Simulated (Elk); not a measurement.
**RbH in Elk: the effect of functional**

The system is RbH.

```
Rb H
1.0
     0.00000    3.01850    3.01850
     3.01850    0.00000    3.01850
     3.01850    3.01850    0.00000
Rb H
1 1
Direct
  0.00000 0.00000 0.00000
  0.50000 0.50000 0.50000
```

Alike in all runs:

| Quantity | Value |
| --- | --- |
| Program | Elk 11.2.3 (patched build) |
| Task | band structure |
| Potentials or basis | APW+lo |
| rgkmax | 8 |
| k mesh | 8 × 8 × 8 |
| Occupations | fermi-dirac, width 0.05 eV |
| Spin | no spin polarisation |

```csv
functional,gap on the mesh (eV)
PBEsol,2.73
LDA,2.53
TB-mBJ,?
```

What does the run with functional TB-mBJ give?

gap on the mesh 5.40 eV.

Caveats: this is a model potential without an energy functional, so only levels have meaning (some runs).

Run times: 3 timed runs behind this (inputs of 2 atoms) took 9.5 to 27 s of wall time each, on 4 threads of Intel Xeon Platinum 8488C (Sapphire Rapids). The hosts were shared, so the times are rough.
